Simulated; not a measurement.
Li2Se (Fm-3m), a film clamped to a substrate

These are results of DFT r2SCAN, scalar-relativistic, plane waves, PAW, not measurements. The runs took a 500 eV cutoff, a Γ-centred 8×8×8 mesh and Gaussian smearing (0.05 eV). No spin polarisation. Energies are free energies at this smearing, counted from the undisturbed cell; pressure is positive in compression.

Reference structure (as given, not relaxed at this level; it stands at -0.3 GPa):

```
CELL_PARAMETERS angstrom
0.00000 3.00250 3.00250
3.00250 0.00000 3.00250
3.00250 3.00250 0.00000
ATOMIC_POSITIONS crystal
Li 0.25000 0.25000 0.25000
Li 0.75000 0.75000 0.75000
Se 0.00000 0.00000 0.00000
```

The cell (3 atoms, V0 = 54.14 Å³) is strained by p along both x and y and by q along z, fractional coordinates fixed. τp = (1/V0) ∂E/∂p = (σxx + σyy)(1 + p)(1 + q) and τq = (1/V0) ∂E/∂q = σzz(1 + p)², with tension positive.

| p | q | ΔE (meV/atom) | τp (GPa) | τq (GPa) |
| --- | --- | --- | --- | --- |
| 0.000 | 0.000 | 0.00 | 0.68 | 0.34 |
| -0.050 | 0.000 | 22.84 | -9.29 | -1.72 |
| 0.050 | 0.000 | 25.79 | 8.11 | 1.69 |
| 0.000 | -0.050 | 8.24 | -1.26 | -3.36 |
| 0.000 | 0.050 | 11.21 | 2.11 | 3.57 |

Get the second derivatives of the energy density.

Central differences give A = ∂τp/∂p = 174 GPa (C11 + C22 + 2 C12), C = ∂τq/∂q = 69 GPa (C33) and the cross term B = ∂τq/∂p = 34 GPa (C13 + C23); ∂τp/∂q = 34 GPa must equal B, and any difference shows higher-order terms. Steps this large leave an error of some per cent of A or C in all of these, which can swamp a small B. The ions are clamped. In a cubic crystal C11 = C = 69, C12 = B/2 = 17.0 GPa and A should be 2(C11 + C12) = 173 GPa; the bulk modulus is (C11 + 2 C12)/3 = 34 GPa.

A film of this crystal grows with z along the normal on a substrate that imposes p. How does its thickness respond, and what does the misfit cost?

Count p and q from the stress-free cell. A free surface needs τq = 0, so q = −(B/C) p = -0.49 p. The energy density left is (A − B²/C) p²/2 = M p², with the biaxial modulus M = 79 GPa; a misfit of 1 % costs 0.89 meV/atom, against 0.98 meV/atom if the thickness were held.

At p = -0.050 the energies along q are 44.5 (q = -0.050), 30.6 (q = -0.025), 22.8 (q = 0.000), 20.8 (q = 0.025), 24.1 (q = 0.050) meV/atom.

Does the linear rule hold at this misfit?

A parabola through the lowest point and its neighbours has its minimum at q = 0.022, 20.8 meV/atom. With the stress left in the starting cell, τp0 and τq0, linear elasticity gives q = −(τq0 + Bp)/C = 0.020 and E = V0(τp0 p + τq0 q + Ap²/2 + Bpq + Cq²/2)/N = 19.1 meV/atom. The two agree within a tenth in energy.

Cost: 11 runs of about 2 core-minutes in all, on Arm Neoverse N1 (shared hosts).